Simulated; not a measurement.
A run on TiO that went wrong

The input below was meant for crystalline TiO, with r2SCAN, plane waves and PAW.

```yaml
crystal:
  lattice:
    - [1.6039347999, 0.0, 0.0]
    - [-0.8019673999, 1.3890482827, 0.0]
    - [0.0, 0.0, 1.7133163729]
  atoms:
    - { symbol: Ti, position: [0.6666666667, 0.3333333333, 0.0] }
    - { symbol: O, position: [0.0, 0.0, 0.5] }
basis:
  ecutwfc: 500
kpoints:
  mp_grid: { grid: [12, 12, 12] }
hamiltonian:
  xc: r2scan
scf:
  occupations: { method: gaussian, width: 0.1 }
  max_iter: 100
output:
  forces: true
  stress: true
  eigenvalues: true
```

Command:

```bash
dft run input.yaml --threads 1 --pin off --max-ram 2560MiB --backend cpu --events-out ev --progress --plain --runs-dir out
```

From the log (HF is the Harris–Foulkes energy, dr2 the density residual in eV):

```text
Bands: 13, of which v1, the nominal top of the filled ones, is band 9 counted from 1 (8 counted from 0)
Symmetry: 12 space group operations
Space group: P-6m2 (ITA 187), of the structure as read, at distance tolerance 1.6e-5 Å
k-points: 133 of 1728 (time reversal used)
PAW frozen core: Ti, regenerated for the run's functional (the file was generated under x = pbe(κ = 0.804, μ = 0.2195), c = pbe(β = 0.0667))
PAW frozen core: O, regenerated for the run's functional (the file was generated under x = pbe(κ = 0.804, μ = 0.2195), c = pbe(β = 0.0667))
Initial density: superposition of atomic densities, corrected by the library's trained network
SCF iter   1: HF=-2997.029278 eV  Δρ=2.74e0  dr2=1.52e2  dr2_τ=2.34e1
automatic band count: the SCF goes on with 17 bands, as 13 were too few: the levels above may hold too much charge
SCF iter   2: HF=-2964.517128 eV  Δρ=9.00e-1  dr2=1.42e1  dr2_τ=1.04e1
SCF iter   3: HF=-2956.133435 eV  Δρ=2.78e-1  dr2=1.11e0  dr2_τ=1.67e-1
SCF iter   4: HF=-2956.287311 eV  Δρ=1.22e-1  dr2=2.69e-1  dr2_τ=5.61e-2
   ...
SCF iter   7: HF=-2956.187112 eV  Δρ=3.55e-4  dr2=1.67e-6  dr2_τ=2.52e-7
SCF iter   8: HF=-2956.187111 eV  Δρ=4.06e-5  dr2=2.56e-8  dr2_τ=9.28e-9
SCF iter   9: F=-2956.187111 eV  HF=-2956.187111 eV  Δρ=3.54e-6  dr2=1.05e-10  dr2_τ=3.45e-11
SCF 1 converged in 9 iterations: F = -2956.187111 eV  dr2 = 1.05e-10
SCF converged after 9 iterations
Free energy (F): -2956.187111 eV
E sigma→0 (E₀):  -2956.186703 eV
Entropy (-TS):   -0.000817 eV (-0.408 meV/atom)
Fermi energy:    83.465251 eV
--- Forces (eV/Å), atoms counted from 1 ---
  atom   1  Ti     0.00000000    -0.00000000     0.00000000
  atom   2  O     -0.00000000     0.00000000     0.00000000
--- Stress (GPa, compression-positive) ---
     8549.530043       0.000000       0.000000
        0.000000    8549.530043       0.000000
        0.000000       0.000000   10116.877320
  P = ⅓ Tr σ = 9071.9791 GPa (90719.791 kbar)
```

Question: The run finished without an error. What is wrong all the same?

Answer: The fault is lattice vectors converted from bohr twice. Every length is 0.529 of its true value, so the cell is crushed to 15 % of its volume. The cure is the vectors in angstrom.

Fix (which also takes the smearing and iteration limit of the reference run):

```diff
 crystal:
   lattice:
-    - [1.6039347999, 0.0, 0.0]
-    - [-0.8019673999, 1.3890482827, 0.0]
-    - [0.0, 0.0, 1.7133163729]
+    - [3.0309987015, 0.0, 0.0]
+    - [-1.5154993507, 2.6249218743, 0.0]
+    - [0.0, 0.0, 3.2377]
 scf:
-  occupations: { method: gaussian, width: 0.1 }
-  max_iter: 100
+  occupations: { method: gaussian, width: 0.01 }
```

The mended run converges, with a pressure of -39.62 GPa, a gap on the mesh of 0.17 eV. The faulty run's energy lay 59.24 eV per atom higher.

The mended run took 8.6 s on 1 thread of Intel(R) Xeon(R) Platinum 8488C (Sapphire Rapids), on a shared host, peak memory 0.46 GiB.

This form isn't the usual stable structure of the compound.